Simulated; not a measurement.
# GdPd3: how the settings move a single-point run

How sensitive is a single-point run of GdPd3 to its settings? A reference run comes first, then one run with altered input.

Method: reference: DFT, PBE, PAW with the program's default frozen-core files, scalar-relativistic.

### 1 The system as given

Symmetry: Pm-3m, No. 221, cubic system. Conventional cell: a = 4.160 Å, b = 4.160 Å, c = 4.160 Å, α = 90.00°, β = 90.00°, γ = 90.00°. Around Gd (site symmetry m-3m) lie 12 Pd at 2.94 Å. Pd (site symmetry 4/mmm) has 4 Gd at 2.94 Å and 8 Pd at 2.94 Å as nearest neighbours.

As a file:

```cif
data_structure
_symmetry_space_group_name_H-M 'Pm-3m'
_symmetry_Int_Tables_number 221
_cell_length_a 4.1600
_cell_length_b 4.1600
_cell_length_c 4.1600
_cell_angle_alpha 90.000
_cell_angle_beta 90.000
_cell_angle_gamma 90.000
_cell_volume 71.99
loop_
_atom_site_label
_atom_site_type_symbol
_atom_site_symmetry_multiplicity
_atom_site_Wyckoff_symbol
_atom_site_fract_x
_atom_site_fract_y
_atom_site_fract_z
_atom_site_occupancy
Gd1 Gd 1 a 0.00000 0.00000 0.00000 1
Pd1 Pd 3 c 0.00000 0.50000 0.50000 1
```

### 2 Reference

Input file input.yaml:

```yaml
crystal:
  lattice:
    - [4.1600203155, 0.0, 0.0]
    - [0.0, 4.1600203155, 0.0]
    - [0.0, 0.0, 4.1600203155]
  atoms:
    - { symbol: Gd, position: [0.0, 0.0, 0.0], spin: 7.0 }
    - { symbol: Pd, position: [0.0, 0.5, 0.5] }
    - { symbol: Pd, position: [0.5, 0.0, 0.5] }
    - { symbol: Pd, position: [0.5, 0.5, 0.0] }
magnetization:
  spin_polarized: true
kpoints:
  mp_grid: { grid: [8, 8, 8] }
scf:
  occupations: { method: fermi_dirac, width: 0.05 }
hamiltonian:
  xc: pbe
  pseudopotentials: { kind: paw }
output:
  forces: true
  stress: true
  eigenvalues: true
  populations: true
```

Command:

```console
$ dft run input.yaml --threads 2 --pin off --max-ram 6144MiB --backend cpu --events-out ev --progress --plain --runs-dir out
```

### 3 Variant: preconditioner resta, mixing.algorithm broyden, mixing.beta 0.9, mixing.ndim 16

input.yaml: that of step 2 with these lines changed.

```diff
@@ -16,2 +16,3 @@
   occupations: { method: fermi_dirac, width: 0.05 }
+  mixing: { preconditioner: resta, algorithm: broyden, beta: 0.9, ndim: 16 }
 hamiltonian:
```

**Question.** What will these runs give? Wanted: for each run, ending; energy change; pressure; abs. moment; force.

The runs gave:

```
                                                                               run     ending  energy change  pressure (GPa)  abs. moment (μB)  force (eV/Å)  cycles   time
                                                                         reference  converged              0            -1.1              7.05          0.00      12  3.6 s
1: preconditioner resta, mixing.algorithm broyden, mixing.beta 0.9, mixing.ndim 16  converged   0.0 meV/atom            -1.1              7.05          0.00      16  5.7 s
```

Residual by cycle in the longest SCF loop of each run; runs are numbered as in the table. The quantity is the density residual dr2, in eV.

```
cycle  reference    run 1
    1        143      143
    2       8.32    1.5e3
    4      0.145     13.5
    5     0.0784     6.48
    6    0.00482    0.172
    8     2.3e-4   0.0042
    9     2.1e-5   8.2e-4
   11     6.5e-8   6.4e-5
   12     2.6e-8   2.9e-5
   13          -   6.4e-7
   15          -   9.0e-9
   16          -  9.0e-10
```

**Reading.** Same state: the changed mixing leaves the energy within 0.5 meV/atom. Cost: 16 SCF cycles against 12, 5.7 s against 3.6 s.

Hardware for the timed runs behind this: 2 threads of AMD EPYC 9R45 (Zen 5). The hosts were shared with other jobs. The program was a development build.
